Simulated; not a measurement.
# From barrier to diffusion: Sc in Ti3Al

Level of theory: DFT PBE, scalar-relativistic, plane waves, PAW. Settings: 420 eV cutoff, 5×5×5 k-mesh, Gaussian smearing of 0.10 eV, no spin polarisation.

Host crystal, relaxed:

```
CELL_PARAMETERS angstrom
5.75534 0.00000 0.00000
-2.87767 4.98427 0.00000
0.00000 0.00000 4.65414
ATOMIC_POSITIONS crystal
Ti 0.83021 0.16979 0.25000
Ti 0.66042 0.83021 0.75000
Ti 0.83021 0.66042 0.25000
Ti 0.16979 0.83021 0.75000
Ti 0.33958 0.16979 0.25000
Ti 0.16979 0.33958 0.75000
Al 0.33333 0.66667 0.25000
Al 0.66667 0.33333 0.75000
```

In a supercell of 16 host sites, Sc trades places with a neighbouring Ti vacancy, moving 2.32 Å. Climbing-image nudged elastic band at fixed cell; the order of the saddle wasn't checked, and the small cell leaves errors of about a tenth of an eV.

```csv
image,path (Å),E − E(0) (eV)
0,0.00,0.000
1,0.69,0.195
2,1.39,0.359
3,2.02,0.194
4,2.66,0.059
```

Task: What are the barriers forward and back, and what attempt frequency does the shape suggest?

Result: Forward 0.36 eV, back 0.30 eV; the ends differ by 0.06 eV, so at 600 K their populations stand as 1 to 0.32. For a sinusoidal profile E_b sin²(πx/l), with the Sc atom alone moving, ν = (1/l)√(E_b/2m) = 2.7×10¹² s⁻¹, within an order of magnitude of the customary 10¹³ s⁻¹; a true prefactor needs the vibrations at the minimum and at the saddle.

Task: With ν = 10¹³ s⁻¹, how often does the exchange happen at 300, 600 and 1000 K once atom and vacancy are neighbours, taking the host as solid throughout? Does that give the diffusivity?

Result: k = ν exp(−E_b/k_BT):
```tsv
T (K)	k (1/s)	wait (s)
300	9.2×10⁶	1.1×10⁻⁷
600	9.6×10⁹	1.0×10⁻¹⁰
1000	1.5×10¹¹	6.5×10⁻¹²
```

No. The atom can jump only when a vacancy is beside it, so where vacancies are thermal the activation energy of diffusion adds the vacancy's formation energy less any binding to Sc; where doping, quenching or off-stoichiometry fixes their number, it doesn't. And repeated exchanges only swap the two back and forth: Sc gets on when the vacancy moves round it by other jumps, which the correlation factor counts. An error of 0.1 eV in the barrier changes k by a factor of 48 at 300 K and 3.2 at 1000 K.

Cost: 1 run of about 49 core-minutes, on Arm Neoverse V2 (shared hosts).